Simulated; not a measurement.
**SnAs: strain energy, fitted**

SnAs, Fm-3m, a = 5.713 Å. The structure is a COD entry; whether it is the stable form wasn't checked. The program: PBEsol, PAW, 420 eV, Γ-centred 14×14×10 mesh on 4 atoms, Gaussian smearing 0.10 eV; no spin polarisation. Series: shear of c along a, cell held, atoms fixed by symmetry; x is the strain in per cent (engineering shear). The axes a, b, c are those of the computed cell (4.040, 4.040, 5.713 Å), along [1 1 0], [-1 1 0], [0 0 1] of the cell named above. y is the free energy over the unstrained cell, V0 = 23.308 Å³/atom. Symmetry makes y even in x.

| x (%) | y (meV/atom) |
| --- | --- |
| 0.0 | 0.00 |
| 1.5 | 0.49 |
| 3.0 | 1.94 |
| 4.5 | 4.28 |
| 6.0 | 7.50 |
| 9.0 | ? |

Q: Fit y = c2 x² + c4 x⁴ to the other rows, turn c2 into a modulus, and predict the missing energy.

A: Least squares on the rows shown. y = 0.21638 x² − 0.00022514 x⁴. In eV per unit strain² c2 is 2.164; this is the shear stiffness (E = ½ C V0 γ²): 2 × 2.164 × 160.2 / (23.308) = 30 GPa. At x = 9.0 the fit asked for gives 16.05 meV/atom. The run gave 16.59 meV/atom, so the fit is 0.54 meV/atom too low, 3.3 % of the span of the series, against an rms of 0.008 meV/atom on the fitted rows. The row lies outside the fitted range. With a term in x⁶ added, a fit to the same known rows predicts 17.56 meV/atom, which misses by about as much or more on the other side: the known rows don't fix the higher terms.

Cost: 6 of the runs behind this (PBEsol single point; inputs of 4 atoms) took 53 s to 3 min of wall time each (median 2.3 min), on one thread of Arm Neoverse V1. Launch command: `dft run input.yaml --threads 1 --pin off --max-ram 2560MiB --backend cpu --events-out ev --progress --plain --runs-dir out`. The hosts were shared, and the program was a development build.
